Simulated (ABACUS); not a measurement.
Here is an ABACUS 3.10.1 calculation.

The input INPUT:

```
INPUT_PARAMETERS
suffix              Pd2Au3
calculation         scf
basis_type          lcao
pseudo_dir          ./
orbital_dir         ./
symmetry            1
dft_functional      pbe
ecutwfc             100
pseudo_rcut         7
nspin               1
nbands              57
ks_solver           genelpa
smearing_method     fd
smearing_sigma      0.00367493
scf_thr             1e-06
scf_nmax            100
mixing_type         broyden
mixing_beta         0.3
cal_force           1
out_mul             1
mixing_ndim         12
efield_flag         1
dip_cor_flag        1
efield_dir          2
efield_pos_max      0.97
efield_pos_dec      0.06
efield_amp          0
```

Contents of STRU:

```
ATOMIC_SPECIES
Au 196.9666 Au.upf
Pd 106.4200 Pd.upf

NUMERICAL_ORBITAL
Au_confined-atom_7au_3s2p2d1f.orb
Pd_confined-atom_7au_3s2p2d1f.orb

LATTICE_CONSTANT
1.8897261246

LATTICE_VECTORS
2.8524526758 0.0000000000 0.0000000000
-1.4262263379 2.4702964803 0.0000000000
0.0000000000 0.0000000000 24.2237280140

ATOMIC_POSITIONS
Direct

Au
0.0
3
0.6666666667 0.3333333333 0.3096137802 1 1 1
0.3333333333 0.6666666667 0.5000000000 1 1 1
0.0000000000 0.0000000000 0.6903862198 1 1 1

Pd
0.0
2
0.0000000000 0.0000000000 0.4048068901 1 1 1
0.6666666667 0.3333333333 0.5951931099 1 1 1
```

The input KPT:

```
K_POINTS
0
Gamma
8 8 1 0 0 0
```

Potentials or basis: PseudoDojo NC SR 0.4.1 PBE standard, DZP LCAO (the cutoffs set its grid).

Launch:

```bash
$ OMP_NUM_THREADS=1 mpirun -np 4 abacus > log
```

(1) Predict the largest force.

(2) Estimate the Mulliken charges.

(3) Estimate the band gap on the k mesh.

Results:

(1) 0.204 eV/Å.

(2) Au -0.00, -0.11; Pd +0.06 e.

(3) none (metal or under the smearing width).

Caveat: the atomic orbitals were generated for these runs and aren't a published set; the basis of atomic orbitals isn't converged, which shifts pressures, moduli and gaps.

Run time: the PBE single point behind this (5 atoms in its input) took 33 s of wall time on 4 MPI ranks of Intel Xeon 6975P-C (Granite Rapids). The host was shared with other jobs, which can slow a run.
